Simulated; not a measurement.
# NbRu under changes of volume

One of the cells (15.210 Å³/atom); the others are scaled copies at fixed shape and fractional positions:

```xyz
2
Lattice="3.0000 0.0000 0.0000 0.0000 3.0000 0.0000 0.0000 0.0000 3.3800" Properties=species:S:1:pos:R:3 pbc="T T T"
Ru    1.5000    1.5000    1.6900
Nb    0.0000    0.0000    0.0000
```

| Property | Result |
| --- | --- |
| Program | unnamed code |
| Functional | PBE |
| Potentials or basis | all-electron LAPW, scalar-relativistic |
| Cutoff | 275 eV (chosen from the basis error) |
| Basis error allowed | 0.0005 eV/atom |
| k mesh | 9 × 9 × 8 |
| Occupations | fermi-dirac, width 0.05 eV |
| Spin | no spin polarisation |

| volume (Å³/atom) | energy over the lowest point (meV/atom) | pressure (GPa) |
| --- | --- | --- |
| 14.297 | 156.13 | 33.0 |
| 14.602 | 100.89 | 25.6 |
| 14.906 | 58.92 | 19.0 |
| 15.210 | 28.93 | 12.9 |
| 15.514 | ? | ? |
| 15.818 | 0.44 | 2.5 |
| 16.123 | 0.00 | -1.9 |

Question: What does the run at 15.514 Å³/atom give?

Answer: Energy over the lowest point 9.77 meV/atom; pressure 7.5 GPa.

Worked out: A Birch-Murnaghan fit of order 3 (a polynomial in V^(-2/3)) to the other rows has its minimum at 15.98 Å³/atom with B0 = V·E''(V) = 235 GPa and B' = 4.0 at fixed shape and positions, which overstates the stiffness. It gives 9.77 meV/atom at 15.514 Å³/atom, against the run's 9.77, and -dE/dV = 7.4 GPa, against 7.5.

Energies are extrapolated to zero smearing.

The runs don't all hold the same shells in valence.

Time and hardware: 7 timed runs behind this (PBE single point; inputs of 2 atoms) took 27 to 31 s of wall time each (median 29 s), on one thread of Intel Xeon Platinum 8259CL (Skylake/Cascade Lake). Launch command: `dft run input.yaml --threads 1 --pin off --max-ram 3072MiB --backend cpu --events-out ev --progress --plain --runs-dir out`. The hosts were shared with other jobs. The program was a development build.
